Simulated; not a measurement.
BaP2Rh2:

```xyz
5
Lattice="-1.9750 1.9750 6.3954 1.9750 -1.9750 6.3954 1.9750 1.9750 -6.3954" Properties=species:S:1:pos:R:3 pbc="T T T"
Ba    0.0000    0.0000    0.0000
Rh    1.9750    0.0000    3.1977
Rh    0.0000    1.9750    3.1977
P     0.0000    0.0000    4.4649
P     0.0000    0.0000    8.3260
```

The cell is a database's computed one.

- Program: an electronic-structure code
- Task: relaxation of cell and atoms
- Functional: PBEsol
- Potentials or basis: built-in PAW
- Cutoff: 420 eV (not typed: the program's choice for these potentials)
- k mesh: 9 × 9 × 9
- Occupations: fermi-dirac, width 0.05 eV
- Spin: no spin polarisation

At the start: volume 19.96 Å³/atom.

Q: Where does the relaxation end?

A: It ends after 5 steps and the volume is 19.16 Å³/atom (-4.0 %); space group I4/mmm (No. 139, to 0.05 Å).

The path:
| step | energy change (eV) | largest force (eV/Å) | volume (Å³) |
| --- | --- | --- | --- |
| 1 | 0.0000 | 0.0922 | 99.79 |
| 2 | -0.0336 | 0.2360 | 93.94 |
| 3 | -0.0472 | 0.0049 | 95.98 |
| 4 | -0.0473 | 0.0025 | 95.81 |
| 5 | -0.0463 | 0.0021 | 95.81 |

Final structure:
```
Ba Rh P
1.0
    -1.95259    1.95259    6.28256
     1.95259   -1.95259    6.28256
     1.95259    1.95259   -6.28256
Ba Rh P
1 2 2
Direct
  0.00000 0.00000 0.00000
  0.25000 0.75000 0.50000
  0.75000 0.25000 0.50000
  0.35213 0.35213 0.00000
  0.64787 0.64787 0.00000
```

Caveat: the plane-wave basis is chosen anew once the cell has moved, so the energies of steps on either side of that aren't comparable; the PAW data sets come from PBE, with cores solved anew for the run's functional, which leaves a small shift of forces and pressure.

Time and hardware: the PBEsol cell relaxation behind this (5 atoms in its input) took 27 s of wall time on 2 threads of Intel Xeon Platinum 8488C (Sapphire Rapids), with a peak memory of 0.62 GiB. The command was `dft run input.yaml --threads 2 --pin off --max-ram 5632MiB --backend cpu --events-out ev --progress --plain --runs-dir out`. The host was shared with other jobs. The program was a development build.
